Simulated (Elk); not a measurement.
Density of states of MnSb

Space group Fm-3m (No. 225). a = 5.590 Å, b = 5.590 Å, c = 5.590 Å, α = 90.00°, β = 90.00°, γ = 90.00°
```json
{"atom": "Mn", "site": "4a", "symmetry": "m-3m", "x": "0.0000", "y": "0.0000", "z": "0.0000"}
{"atom": "Sb", "site": "4b", "symmetry": "m-3m", "x": "0.5000", "y": "0.0000", "z": "0.0000"}
```

The runs use the primitive cell with vectors (0.000, 2.795, 2.795), (2.795, 0.000, 2.795), (2.795, 2.795, 0.000) Å, to which the k mesh refers.

The cell is the one relaxed in the Materials Project (mp-1009217), not relaxed further here; entries there can be hypothetical.

Runs of this kind can end on a higher state of the open shell or of the magnetic order, so this needn't be the ground state of the method.

Spin–orbit coupling is left out, though it moves levels of the heavy atoms by tenths of an eV or more.

These are results of DFT, PBE, all-electron APW+lo, Dirac cores, scalar-relativistic bands in Elk 11.2.3 with local patches, not measurements.

Numerical set-up: a Γ-centred 9×9×9 k mesh, Fermi–Dirac smearing of 0.0272 eV, R·Kmax = 8 on the mean sphere radius, lmax = 10, spin-polarised from start moments Mn1 up, ending with a cell moment of 3.84 μB; no run of a second program bears this one out, and levels, gaps and moments can depend on Elk's basis and start.

(1) Which of the resolved shells contributes most within 0.3 eV of the Fermi level?

(2) Where is the centre of the filled Mn d states between -15 eV and the top of the filled states?

(3) Tabulate the density of states.

Results:

(1) Mn d, with 51 % of all states there; Sb p follows with 14 %.

(2) -2.73 eV from the Fermi level.

(3) States per eV and cell, averaged over 0.6 eV, from -9.6 to 5.9 eV, with energies (bin centres) from the Fermi level; empty bins are left out. The partial columns, the largest 5 alone, are parts inside the muffin-tin spheres by angular momentum, or the part between the spheres (interstitial), summed over atoms of an element and both spins.
```json
{"E (eV)": "-9.4", "spin-up": "0.75", "spin-down": "0.75", "Mn d": "0.04", "interstitial": "0.48", "Sb p": "0.01", "Sb s": "0.92", "Mn p": "0.03"}
{"E (eV)": "-8.8", "spin-up": "0.34", "spin-down": "0.35", "Mn d": "0.03", "interstitial": "0.20", "Sb p": "0.00", "Sb s": "0.44", "Mn p": "0.01"}
{"E (eV)": "-5.9", "spin-up": "0.06", "spin-down": "0.00", "Mn d": "0.01", "interstitial": "0.03", "Sb p": "0.01", "Sb s": "0.00", "Mn p": "0.00"}
{"E (eV)": "-5.3", "spin-up": "0.37", "spin-down": "0.07", "Mn d": "0.06", "interstitial": "0.21", "Sb p": "0.10", "Sb s": "0.01", "Mn p": "0.01"}
{"E (eV)": "-4.8", "spin-up": "0.82", "spin-down": "0.37", "Mn d": "0.19", "interstitial": "0.58", "Sb p": "0.29", "Sb s": "0.03", "Mn p": "0.03"}
{"E (eV)": "-4.2", "spin-up": "0.80", "spin-down": "0.78", "Mn d": "0.38", "interstitial": "0.69", "Sb p": "0.36", "Sb s": "0.03", "Mn p": "0.05"}
{"E (eV)": "-3.6", "spin-up": "2.41", "spin-down": "0.31", "Mn d": "1.60", "interstitial": "0.68", "Sb p": "0.35", "Sb s": "0.02", "Mn p": "0.03"}
{"E (eV)": "-3.0", "spin-up": "2.30", "spin-down": "0.54", "Mn d": "2.01", "interstitial": "0.52", "Sb p": "0.23", "Sb s": "0.01", "Mn p": "0.03"}
{"E (eV)": "-2.4", "spin-up": "2.44", "spin-down": "0.72", "Mn d": "2.21", "interstitial": "0.56", "Sb p": "0.27", "Sb s": "0.02", "Mn p": "0.04"}
{"E (eV)": "-1.9", "spin-up": "0.95", "spin-down": "1.47", "Mn d": "1.02", "interstitial": "0.71", "Sb p": "0.52", "Sb s": "0.03", "Mn p": "0.05"}
{"E (eV)": "-1.3", "spin-up": "0.73", "spin-down": "0.67", "Mn d": "0.56", "interstitial": "0.42", "Sb p": "0.30", "Sb s": "0.03", "Mn p": "0.04"}
{"E (eV)": "-0.7", "spin-up": "0.65", "spin-down": "0.22", "Mn d": "0.33", "interstitial": "0.27", "Sb p": "0.18", "Sb s": "0.02", "Mn p": "0.04"}
{"E (eV)": "-0.1", "spin-up": "0.58", "spin-down": "0.35", "Mn d": "0.39", "interstitial": "0.28", "Sb p": "0.16", "Sb s": "0.02", "Mn p": "0.04"}
{"E (eV)": "0.5", "spin-up": "0.52", "spin-down": "1.98", "Mn d": "1.68", "interstitial": "0.50", "Sb p": "0.18", "Sb s": "0.02", "Mn p": "0.04"}
{"E (eV)": "1.0", "spin-up": "0.48", "spin-down": "3.07", "Mn d": "2.59", "interstitial": "0.56", "Sb p": "0.21", "Sb s": "0.03", "Mn p": "0.04"}
{"E (eV)": "1.6", "spin-up": "0.44", "spin-down": "1.49", "Mn d": "1.16", "interstitial": "0.36", "Sb p": "0.28", "Sb s": "0.03", "Mn p": "0.05"}
{"E (eV)": "2.2", "spin-up": "0.38", "spin-down": "0.81", "Mn d": "0.55", "interstitial": "0.28", "Sb p": "0.24", "Sb s": "0.03", "Mn p": "0.04"}
{"E (eV)": "2.8", "spin-up": "0.16", "spin-down": "0.58", "Mn d": "0.31", "interstitial": "0.19", "Sb p": "0.12", "Sb s": "0.03", "Mn p": "0.03"}
{"E (eV)": "3.3", "spin-up": "0.21", "spin-down": "0.45", "Mn d": "0.20", "interstitial": "0.21", "Sb p": "0.11", "Sb s": "0.02", "Mn p": "0.03"}
{"E (eV)": "3.9", "spin-up": "0.40", "spin-down": "0.21", "Mn d": "0.07", "interstitial": "0.27", "Sb p": "0.06", "Sb s": "0.03", "Mn p": "0.05"}
{"E (eV)": "4.5", "spin-up": "0.59", "spin-down": "0.33", "Mn d": "0.07", "interstitial": "0.46", "Sb p": "0.07", "Sb s": "0.05", "Mn p": "0.10"}
{"E (eV)": "5.1", "spin-up": "0.24", "spin-down": "0.64", "Mn d": "0.08", "interstitial": "0.46", "Sb p": "0.05", "Sb s": "0.05", "Mn p": "0.10"}
{"E (eV)": "5.7", "spin-up": "0.66", "spin-down": "0.37", "Mn d": "0.08", "interstitial": "0.56", "Sb p": "0.08", "Sb s": "0.05", "Mn p": "0.11"}
```

The Elk run behind this (2 atoms in its input) took 3.8 min (wall time) on one thread (processor not recorded). Launch command: `OMP_NUM_THREADS=1 elk`.
